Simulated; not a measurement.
BaTiO3:

```
Ba Ti O
1.0
     4.00600    0.00000    0.00000
     0.00000    4.00600    0.00000
     0.00000    0.00000    4.00600
Ba Ti O
1 1 3
Direct
  0.50000 0.50000 0.50000
  0.00000 0.00000 0.00000
  0.00000 0.00000 0.50000
  0.00000 0.50000 0.00000
  0.50000 0.00000 0.00000
```

Base run:

| Property | Result |
| --- | --- |
| Program | unnamed code |
| Functional | LDA |
| Potentials or basis | all-electron LAPW, scalar-relativistic |
| Cutoff | 357 eV (chosen from the basis error) |
| Basis error allowed | 0.002 eV/atom |
| k mesh | 7 × 7 × 7 |
| Occupations | fermi-dirac, width 0.05 eV |
| Spin | no spin polarisation |

Its results: band gap on the k mesh 1.78 eV, indirect (least direct gap 1.82 eV); pressure -9.3 GPa.

Task: After a change of settings the same cell gave: band gap on the k mesh 1.82 eV, indirect (least direct gap 1.86 eV); pressure -4.6 GPa. Which change was it?
A. functional from LDA to PBE
B. functional from LDA to r2SCAN
C. functional from LDA to PBEsol

Result: C.

PBEsol binds less tightly than LDA, so the same cell stands under more pressure.

Caveats: spin-orbit coupling is left out, which moves the levels of the heavy elements.

Wall-clock times with 5 atoms in the input: LDA band structure, 20 s; PBE band structure, 20 s; PBEsol band structure, 20 s; r2SCAN band structure, 23 s. They ran on 4 threads of Arm Neoverse N1. The times give a sense of scale, and aren't a controlled comparison. The hosts were shared, and the program was a development build.
